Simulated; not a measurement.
Level of theory: DFT PBEsol, scalar-relativistic, plane waves, PAW. Settings: cutoff 420 eV, Γ-centred meshes no coarser than 0.19 Å⁻¹ for metals and 0.3 Å⁻¹ for insulators (2π included), Gaussian smearing.

These are static lattice energies at zero pressure. Larger cells and other orderings weren't all tried, so the list isn't exhaustive. For metals, differences of a few meV/atom aren't resolved. No run is spin-polarised.

28 distinct structures were compared, and 3 of them are shown here.

Task: Which of these relaxed structures of B is the lowest in energy?
A.

```xyz
12
Lattice="2.4381 1.4076 4.1664 -2.4381 1.4076 4.1664 0.0000 -2.8153 4.1664" Properties=species:S:1:pos:R:3 pbc="T T T"
B    -1.5682    0.9054    2.8126
B     0.0000   -1.8108    2.8126
B     1.5682    0.9054    2.8126
B     1.5682   -0.9054    9.6867
B    -1.5682   -0.9054    9.6867
B     0.0000    1.8108    9.6867
B    -0.9952    0.5746    4.4705
B     0.0000   -1.1492    4.4705
B     0.9952    0.5746    4.4705
B     0.9952   -0.5746    8.0288
B    -0.9952   -0.5746    8.0288
B     0.0000    1.1492    8.0288
```

B.

```xyz
15
Lattice="2.8942 1.6710 3.9703 -2.8942 1.6710 3.9703 0.0000 -3.3419 3.9703" Properties=species:S:1:pos:R:3 pbc="T T T"
B     0.0000    0.0000    5.9555
B     1.4626   -0.8444    7.5983
B     0.0000    1.6889    7.5983
B    -1.4626   -0.8444    7.5983
B    -1.4626    0.8444    4.3126
B     1.4626    0.8444    4.3126
B     0.0000   -1.6889    4.3126
B    -0.9357    0.5403    1.3629
B     0.0000   -1.0805    1.3629
B     0.9357    0.5403    1.3629
B     0.9357   -0.5403   10.5480
B    -0.9357   -0.5403   10.5480
B     0.0000    1.0805   10.5480
B     0.0000    0.0000    7.5741
B     0.0000    0.0000    4.3368
```

C.

```xyz
4
Lattice="1.7119 -2.6110 0.0000 1.7119 2.6110 0.0000 -0.6908 0.0000 3.2465" Properties=species:S:1:pos:R:3 pbc="T T T"
B     1.3665    1.4389    1.6232
B     1.3665   -1.4389    1.6232
B     0.7299    0.0000    2.4285
B     2.0030    0.0000    0.8179
```

Result: A. The R-3m (No. 166) one; the nearest of the others lies 233 meV/atom higher.

Run times: 34 of the runs behind this (PBEsol cell relaxation) took 6.7 s to 31 min of wall time each (median 43 s), on 1 to 4 threads of Arm Neoverse V2 (where recorded). Some hosts were shared, and the program was a development build.
